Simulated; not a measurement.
# TiO2 (P2_1/c): settings compared, part 2 of 2

The steps go on from the part before.

### 4 Band structure, BLYP

input.yaml reads:

```yaml
crystal:
  lattice:
    - [4.8126997814, 0.0, 0.0]
    - [0.0, 4.87188446, 0.0]
    - [-0.8628854487, 0.0, 4.9665942755]
  atoms:
    - { symbol: Ti, position: [0.27743526, 0.05280836, 0.21314827] }
    - { symbol: Ti, position: [0.72256474, 0.55280836, 0.28685173] }
    - { symbol: Ti, position: [0.72256474, 0.94719164, 0.78685173] }
    - { symbol: Ti, position: [0.27743526, 0.44719164, 0.71314827] }
    - { symbol: O, position: [0.06383822, 0.17696552, 0.85155674] }
    - { symbol: O, position: [0.93616178, 0.67696552, 0.64844326] }
    - { symbol: O, position: [0.93616178, 0.82303448, 0.14844326] }
    - { symbol: O, position: [0.06383822, 0.32303448, 0.35155674] }
    - { symbol: O, position: [0.44536099, 0.75763174, 0.46677186] }
    - { symbol: O, position: [0.55463901, 0.25763174, 0.03322814] }
    - { symbol: O, position: [0.55463901, 0.24236826, 0.53322814] }
    - { symbol: O, position: [0.44536099, 0.74236826, 0.96677186] }
hamiltonian:
  xc: blyp
  pseudopotentials: { kind: paw }
kpoints:
  mp_grid: { grid: [6, 6, 6] }
  band_path:
    path:
      - [[0.0, 0.0, 0.0], [0.0, 0.0, 0.5], [-0.4309152065, 0.0, 0.5772602652], [-0.5, 0.0, 0.5], [-0.5, 0.5, 0.5], [-0.5690847935, 0.5, 0.4227397348], [-0.5, 0.5, 0.0], [-0.5, 0.0, 0.0], [-0.5690847935, 0.0, 0.4227397348]]
      - [[-0.4309152065, 0.5, 0.5772602652], [0.0, 0.5, 0.5], [0.0, 0.5, 0.0]]
      - [[0.0, 0.0, 0.5], [0.0, 0.5, 0.5]]
    npoints: 10
scf:
  occupations: { method: fermi_dirac, width: 0.05 }
  n_extra_bands: 30
output:
  forces: true
  stress: true
  eigenvalues: true
  fatbands: false
```

Potentials or basis: built-in PAW.

Started as:

```sh
dft run input.yaml --threads 4 --pin off --max-ram 11264MiB --backend cpu --events-out ev --progress --plain --runs-dir out
```

What it wrote:

```text
Warning: RAYON_NUM_THREADS=4 ignored (pool sized by the plan → 4); use --threads N
[... 85 lines left out ...]
  k-point 2: bands = ["-46.0191", "-46.0007", "-45.9914", "-45.9898", "-22.4747", "-22.4553", "-22.4389", "-22.4151", "-22.3685", "-22.3092", "-22.2998", "-22.2623", "-22.2411", "-22.2406", "-22.2133", "-22.2028", "-7.5490", "-6.7469", "-6.1105", "-6.0088", "-5.9389", "-5.8836", "-5.8229", "-5.6978", "5.1568", "5.3723", "5.6482", "5.7684", "6.2898", "6.2944", "6.4159", "6.6803", "6.7566", "7.4022", "7.6575", "7.7102", "8.0251", "8.0537", "8.3949", "8.3984", "8.8489", "8.9375", "9.0248", "9.3974", "9.5031", "9.9530", "9.9950", "10.3138", "13.0553", "13.2842", "13.3359", "13.4381", "13.8738", "13.9415", "14.2245", "14.3259", "14.4704", "14.5697", "15.1352", "15.2049", "15.4002", "15.5796", "15.8014", "15.8821", "16.1594", "16.2237", "16.8553", "16.9196", "19.9276", "21.9054", "23.7978", "24.2910", "25.2488", "25.5671", "25.9294", "26.5314", "26.9092", "27.2255"]
  k-point 79: bands = ["-46.0049", "-46.0049", "-45.9955", "-45.9955", "-22.4911", "-22.4911", "-22.4887", "-22.4887", "-22.3094", "-22.3094", "-22.2343", "-22.2343", "-22.2312", "-22.2312", "-22.2087", "-22.2087", "-6.8045", "-6.8045", "-6.4109", "-6.4109", "-5.9304", "-5.9304", "-5.8264", "-5.8264", "5.9454", "5.9454", "6.0424", "6.0424", "6.3028", "6.3028", "6.7145", "6.7145", "7.4145", "7.4145", "7.5529", "7.5529", "7.9657", "7.9657", "8.1017", "8.1017", "8.5995", "8.5995", "9.1541", "9.1541", "9.3932", "9.3932", "9.6502", "9.6502", "13.1067", "13.1067", "13.4324", "13.4324", "13.8290", "13.8290", "13.9450", "13.9450", "14.3867", "14.3867", "14.5790", "14.5790", "15.4808", "15.4808", "16.1277", "16.1277", "16.5804", "16.5804", "16.9209", "16.9209", "22.3875", "22.3875", "22.8443", "22.8443", "24.9220", "24.9220", "25.7195", "25.7195", "28.1324", "28.1324"]
```

bands.tsv:

```text
[... 137 lines left out ...]
```

Run time: 20 s. Hardware: 4 threads of Arm Neoverse V2, shared host; peak memory 0.85 GiB.

What came out:

```yaml
Free_energy: -14595.5801 eV
Pressure: 10.7 GPa
Largest_force: 0.125 eV/Å
Band_gap_on_the_k_mesh: 2.31 eV, indirect (least direct gap 2.38 eV)
Band_gap_along_the_path: 2.31 eV, indirect (least direct gap 2.36 eV)
```

Forces in eV/Å, atoms in the order of the input:
```
Ti  -0.020  0.018  0.088
Ti   0.020  0.018 -0.088
Ti   0.020 -0.018 -0.088
Ti  -0.020 -0.018  0.088
O   -0.025  0.058 -0.108
O    0.025  0.058  0.108
O    0.025 -0.058  0.108
O   -0.025 -0.058 -0.108
O   -0.087  0.016 -0.013
O    0.087  0.016  0.013
O    0.087 -0.016  0.013
O   -0.087 -0.016 -0.013
```

Levels at the corners of the path, in eV from the valence-band top:
```tsv
point	band 45	band 46	band 47	band 48	band 49	band 50	band 51	band 52
Γ	-0.65	-0.55	0.00	0.00	2.45	2.54	2.90	3.00
Y	-1.04	-1.04	-0.40	-0.40	2.64	2.64	2.84	2.84
H	-1.11	-0.84	-0.75	-0.41	2.38	2.38	3.14	3.26
C	-1.06	-1.06	-0.61	-0.61	2.37	2.37	3.25	3.25
E	-1.15	-1.15	-0.89	-0.89	2.56	2.56	2.89	2.89
M1	-1.16	-1.16	-0.83	-0.83	2.57	2.57	2.87	2.87
A	-0.95	-0.95	-0.73	-0.73	2.70	2.70	2.96	2.96
X	-0.83	-0.72	-0.49	-0.06	2.31	2.86	2.86	2.99
H1	-1.11	-0.84	-0.75	-0.41	2.38	2.38	3.14	3.26
M	-1.16	-1.16	-0.83	-0.83	2.57	2.57	2.87	2.87
D	-1.09	-1.09	-0.82	-0.82	2.67	2.67	2.79	2.79
Z	-0.92	-0.92	-0.36	-0.36	2.83	2.83	3.15	3.15
Y	-1.04	-1.04	-0.40	-0.40	2.64	2.64	2.84	2.84
D	-1.09	-1.09	-0.82	-0.82	2.67	2.67	2.79	2.79
```

Caveat: the pressure holds a Pulay correction of +1.0 GPa for the finite cutoff; the PAW data sets come from PBE, with cores solved anew for the run's functional, which leaves a small shift of forces and pressure.

### 5 Summary

| level | gap on the mesh (eV) | pressure (GPa) | largest force (eV/Å) |
| --- | --- | --- | --- |
| LDA | 2.21 | -10.7 | 0.18 |
| PBEsol | 2.26 | -3.8 | 0.15 |
| BLYP | 2.31 | 10.7 | 0.13 |

Alike in all rows: task band structure; potentials or basis built-in PAW; no spin polarisation; cell as given; k mesh 6 × 6 × 6; cutoff (eV) 420; smearing fermi-dirac 0.05 eV.

On the cell as given the gap runs from 2.21 eV (LDA) to 2.31 eV (BLYP). The pressure there spans -10.7 GPa (LDA) to 10.7 GPa (BLYP); a positive pressure means that this level wants a larger cell, a negative one a smaller.

Caveats: the PAW data sets come from PBE, with cores solved anew for the run's functional, which leaves a small shift of forces and pressure.

Absolute energies hang on the potentials; compare differences alone.
